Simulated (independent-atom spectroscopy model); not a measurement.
HgPS₃: X-ray fluorescence

Material: HgPS₃, density 4.842 g/cm³ (from a cell in the Crystallography Open Database). Simulated primary fluorescence of a thick homogeneous sample (Sherman equation, xraylib cascade cross sections); no secondary enhancement or detector response. Only a fixed set of main lines is modelled (Kα, Kβ; from Sc Lℓ, Lη, Lα, Lβ1-4,6,15, Lγ1-3; from Gd Mα and Mβ, which are rough), and Siegbahn partners within 80 eV are merged at their weighted mean. Lines under 1 keV or 0.3 % are left out.

Conditions: 20.216 keV photons, incidence 60°, take-off 40° from the surface.

```tsv
energy (keV)	assignment	relative intensity	depth (μm)
2.195	Hg Mα1,2	2.2	1.4
2.281	Hg Mβ	1.4	1.5
2.307	S Kα1,2	0.31	1.3
8.722	Hg Lℓ	4.4	7.8
9.899	Hg Lα2	11.2	10
9.989	Hg Lα1	100.0	10
10.647	Hg Lη	1.9	11
11.481	Hg Lβ6	1.8	13
11.561	Hg Lβ4	8.1	13
11.824	Hg Lβ1	84.5	14
11.923	Hg Lβ2,15	28.4	14
11.992	Hg Lβ3	9.7	14
13.830	Hg Lγ1	13.3	11
14.158	Hg Lγ2	1.8	11
14.262	Hg Lγ3	1.8	9.1
```

The depth is the 1/e sampling depth of each line in this geometry.

Question: How do the shares of the listed intensity compare with the atomic fractions?

Answer: Hg: 99.9 % of the intensity, 20.0 % of the atoms; S: 0.1 % of the intensity, 60.0 % of the atoms. Excitation, fluorescence yield and absorption in the matrix differ from line to line. No peak is listed for P (not excited, outside the range or under the cut).
